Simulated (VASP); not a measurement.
A run of VASP 6.6.1 is set up as follows.

File POSCAR:

```
DyN
1.0
    0.0000000000      2.4525000000      2.4525000000
    2.4525000000      0.0000000000      2.4525000000
    2.4525000000      2.4525000000      0.0000000000
Dy N
1 1
Direct
    0.0000000000      0.0000000000      0.0000000000
    0.5000000000      0.5000000000      0.5000000000
```

The input INCAR.step1:

```
PREC = Accurate ; ENCUT = 520
EDIFF = 1E-6 ; ISMEAR = -1
SIGMA = 0.05 ; LREAL = False
LASPH = True ; NELM = 150
ALGO = Fast ; ISIF = 2
LWAVE = False ; LCHARG = True
ISPIN = 2 ; MAGMOM = 5 0
LORBIT = 11 ; LMAXMIX = 6
GGA = PE ; NBANDS = 18
```

The input KPOINTS.step1:

```
regular mesh
0
Gamma
  9 9 9
```

Contents of INCAR.step2:

```
PREC = Accurate ; ENCUT = 520
EDIFF = 1E-6 ; ISMEAR = 0
SIGMA = 0.05 ; LREAL = False
LASPH = True ; NELM = 150
ALGO = Fast ; ISIF = 2
LWAVE = False ; LCHARG = False
ISPIN = 2 ; MAGMOM = 5 0
LORBIT = 11 ; LMAXMIX = 6
GGA = PE ; NBANDS = 18
ICHARG = 11
```

Contents of KPOINTS.step2:

```
path GXWKGLUWLK,UX
20
line-mode
reciprocal
 0.0000000000  0.0000000000  0.0000000000  G
 0.5000000000  0.0000000000  0.5000000000  X

 0.5000000000  0.0000000000  0.5000000000  X
 0.5000000000  0.2500000000  0.7500000000  W

 0.5000000000  0.2500000000  0.7500000000  W
 0.3750000000  0.3750000000  0.7500000000  K

 0.3750000000  0.3750000000  0.7500000000  K
 0.0000000000  0.0000000000  0.0000000000  G

 0.0000000000  0.0000000000  0.0000000000  G
 0.5000000000  0.5000000000  0.5000000000  L

 0.5000000000  0.5000000000  0.5000000000  L
 0.6250000000  0.2500000000  0.6250000000  U

 0.6250000000  0.2500000000  0.6250000000  U
 0.5000000000  0.2500000000  0.7500000000  W

 0.5000000000  0.2500000000  0.7500000000  W
 0.5000000000  0.5000000000  0.5000000000  L

 0.5000000000  0.5000000000  0.5000000000  L
 0.3750000000  0.3750000000  0.7500000000  K

 0.6250000000  0.2500000000  0.6250000000  U
 0.5000000000  0.0000000000  0.5000000000  X
```

Potentials or basis: VASP PAW PBE potentials, release 64 (Dy_3, N), 4f in core.

Launch:

```console
$ cat potpaw_PBE.64/Dy_3/POTCAR potpaw_PBE.64/N/POTCAR > POTCAR
$ cp INCAR.step1 INCAR
$ cp KPOINTS.step1 KPOINTS
$ mpirun -np 1 vasp_std > vasp.out
$ cp INCAR.step2 INCAR
$ cp KPOINTS.step2 KPOINTS
$ mpirun -np 1 vasp_std > vasp.out
```

**Question.** What does it give for the band gap on the k mesh?

**Answer.** 0.11 eV, indirect (least direct gap 0.47 eV).

**Question.** Estimate the net moment.

**Answer.** 0.00 μB per cell.

**Question.** Estimate the band gap along the path.

**Answer.** 0.05 eV, indirect (least direct gap 0.39 eV).

Levels at the corners of the path, in eV from the valence-band top:
Spin up:
```
point  band 4  band 5  band 6  band 7  band 8  band 9  band 10  band 11
    Γ  -13.10    0.00    0.00    0.00    3.15    3.15     3.15     3.73
    X  -12.56   -1.36   -0.34   -0.34    0.05    7.31     7.40     8.51
    X  -12.56   -1.36   -0.34   -0.34    0.05    7.31     7.40     8.51
    W  -12.04   -2.28   -1.48   -1.48    4.04    4.04     7.69     8.53
    W  -12.04   -2.28   -1.48   -1.48    4.04    4.04     7.69     8.53
    K  -12.08   -2.27   -1.49   -1.34    2.41    6.45     7.49     8.12
    K  -12.08   -2.27   -1.49   -1.34    2.41    6.45     7.49     8.12
    Γ  -13.10    0.00    0.00    0.00    3.15    3.15     3.15     3.73
    Γ  -13.10    0.00    0.00    0.00    3.15    3.15     3.15     3.73
    L  -11.16   -4.31   -2.36   -2.36    5.78    6.68     6.68     6.96
    L  -11.16   -4.31   -2.36   -2.36    5.78    6.68     6.68     6.96
    U  -12.08   -2.27   -1.49   -1.34    2.41    6.45     7.49     8.12
    U  -12.08   -2.27   -1.49   -1.34    2.41    6.45     7.49     8.12
    W  -12.04   -2.28   -1.48   -1.48    4.04    4.04     7.69     8.53
    W  -12.04   -2.28   -1.48   -1.48    4.04    4.04     7.69     8.53
    L  -11.16   -4.31   -2.36   -2.36    5.78    6.68     6.68     6.96
    L  -11.16   -4.31   -2.36   -2.36    5.78    6.68     6.68     6.96
    K  -12.08   -2.27   -1.49   -1.34    2.41    6.45     7.49     8.12
    U  -12.08   -2.27   -1.49   -1.34    2.41    6.45     7.49     8.12
    X  -12.56   -1.36   -0.34   -0.34    0.05    7.31     7.40     8.51
```
Spin down:
| point | band 5 | band 6 | band 7 | band 8 | band 9 | band 10 |
| --- | --- | --- | --- | --- | --- | --- |
| Γ | 0.00 | 0.00 | 0.00 | 3.15 | 3.15 | 3.15 |
| X | -1.36 | -0.34 | -0.34 | 0.05 | 7.31 | 7.40 |
| X | -1.36 | -0.34 | -0.34 | 0.05 | 7.31 | 7.40 |
| W | -2.28 | -1.48 | -1.48 | 4.04 | 4.04 | 7.69 |
| W | -2.28 | -1.48 | -1.48 | 4.04 | 4.04 | 7.69 |
| K | -2.27 | -1.49 | -1.34 | 2.41 | 6.45 | 7.49 |
| K | -2.27 | -1.49 | -1.34 | 2.41 | 6.45 | 7.49 |
| Γ | 0.00 | 0.00 | 0.00 | 3.15 | 3.15 | 3.15 |
| Γ | 0.00 | 0.00 | 0.00 | 3.15 | 3.15 | 3.15 |
| L | -4.31 | -2.36 | -2.36 | 5.78 | 6.68 | 6.68 |
| L | -4.31 | -2.36 | -2.36 | 5.78 | 6.68 | 6.68 |
| U | -2.27 | -1.49 | -1.34 | 2.41 | 6.45 | 7.49 |
| U | -2.27 | -1.49 | -1.34 | 2.41 | 6.45 | 7.49 |
| W | -2.28 | -1.48 | -1.48 | 4.04 | 4.04 | 7.69 |
| W | -2.28 | -1.48 | -1.48 | 4.04 | 4.04 | 7.69 |
| L | -4.31 | -2.36 | -2.36 | 5.78 | 6.68 | 6.68 |
| L | -4.31 | -2.36 | -2.36 | 5.78 | 6.68 | 6.68 |
| K | -2.27 | -1.49 | -1.34 | 2.41 | 6.45 | 7.49 |
| U | -2.27 | -1.49 | -1.34 | 2.41 | 6.45 | 7.49 |
| X | -1.36 | -0.34 | -0.34 | 0.05 | 7.31 | 7.40 |

Caveat: the log is that of the step along the path at fixed density, whose energy, stress, charges and moments have no meaning; the magnetic or orbital state may not be the lowest; spin-orbit coupling is left out, which moves the levels of the heavy elements; the 4f electrons are frozen in the core as for a trivalent ion, so they carry no moment and show no levels. As with any semilocal functional, this PBE gap is likely too small.

Cost: the PBE band structure behind this (2 atoms in its input) took 6.1 min (wall time) on one MPI rank of AMD EPYC 7571. The host was shared, so the time is rough.
